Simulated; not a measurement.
InGaP2: the effect of functional

InGaP2:

```
In Ga P
1.0
     2.02737    1.17050    6.63434
    -2.02737    1.17050    6.63434
     0.00000   -2.34101    6.63434
In Ga P
1 1 2
Direct
  0.49975 0.49975 0.49975
  0.99978 0.99978 0.99978
  0.37004 0.37004 0.37004
  0.88043 0.88043 0.88043
```

The cell comes from a database or a generator and needn't be the stable form of this composition.

Alike in all runs:

* Program: an electronic-structure code
* Task: band structure
* Potentials or basis: all-electron LAPW, scalar-relativistic
* Basis error allowed: 0.002 eV/atom
* k mesh: 8 × 8 × 8
* Occupations: fermi-dirac, width 0.05 eV
* Spin: no spin polarisation

```tsv
functional	cutoff	gap on the mesh (eV)	pressure (GPa)	largest force (eV/Å)
PBEsol	249 eV (chosen from the basis error)	?	?	?
LDA	250 eV (chosen from the basis error)	0.36	-4.4	0.07
r2SCAN	249 eV (chosen from the basis error)	0.95	-1.9	0.05
```

What does the run with functional PBEsol give?

gap on the mesh 0.48 eV; pressure -2.6 GPa; largest force 0.06 eV/Å.

Caveats: spin-orbit coupling is left out, which moves the levels of the heavy elements.

Wall-clock times with 4 atoms in the input: LDA band structure, 48 s; PBEsol band structure, 49 s; r2SCAN band structure, 54 s. They ran on 2 threads of Arm Neoverse V2. This isn't a like-for-like benchmark. The hosts were shared with other jobs. The program was a development build.
